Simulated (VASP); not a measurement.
The system is Pb2Au (Anyuiite).

```
Pb Au
1.0
    -3.65500    3.65500    2.82200
     3.65500   -3.65500    2.82200
     3.65500    3.65500   -2.82200
Pb Au
4 2
Direct
  0.33300 0.16700 0.50000
  0.83300 0.33300 0.16600
  0.66700 0.83300 0.50000
  0.16700 0.66700 0.83400
  0.25000 0.25000 0.00000
  0.75000 0.75000 0.00000
```

- Program: VASP 6.6.1
- Task: single point
- Functional: PBE
- Potentials or basis: VASP PAW PBE potentials, release 64 (Pb_d, Au)
- Cutoff: 520 eV
- k mesh: 6 × 6 × 6
- Occupations: fermi-dirac, width 0.05 eV
- Spin: no spin polarisation

On this cell: pressure 5.6 GPa; largest force 0.562 eV/Å; band gap on the k mesh none (metal or under the smearing width).

The same run follows on a disturbed copy (atoms moved at random, drawn with an rms of 0.05 Å):

```
Pb Au
1.0
    -3.65500    3.65500    2.82200
     3.65500   -3.65500    2.82200
     3.65500    3.65500   -2.82200
Pb Au
4 2
Direct
  0.32889 0.16106 0.50229
  0.83804 0.33226 0.16767
  0.66805 0.84046 0.50354
  0.17685 0.67229 0.84083
  0.25255 0.25581 0.00147
  0.75872 0.75987 0.00335
```

Problem. What does the disturbed cell give?

Solution. The energy (extrapolated to zero smearing) moves by +1.8 meV/atom; pressure 5.6 GPa; largest force 0.674 eV/Å; band gap on the k mesh none (metal or under the smearing width).

Forces in eV/Å, atoms in the order of the input:
```
Pb  -0.306  0.369  0.217
Pb   0.606  0.293  0.035
Pb   0.260 -0.334 -0.109
Pb  -0.369 -0.544 -0.047
Au  -0.039  0.158  0.143
Au  -0.152  0.059 -0.239
```

Stress tensor (GPa, compression positive):
```
 5.27 -0.16 -0.06
-0.16  5.28  0.14
-0.06  0.14  6.34
```

Time and hardware: of two timed runs behind this (PBE single point; inputs of 6 atoms), the shorter took 2.9 min of wall time and the longer 10 min, on one MPI rank of Intel Xeon Platinum 8488C (Sapphire Rapids). Launch command: `mpirun -np 1 vasp_std > vasp.out`. The hosts were shared with other jobs.
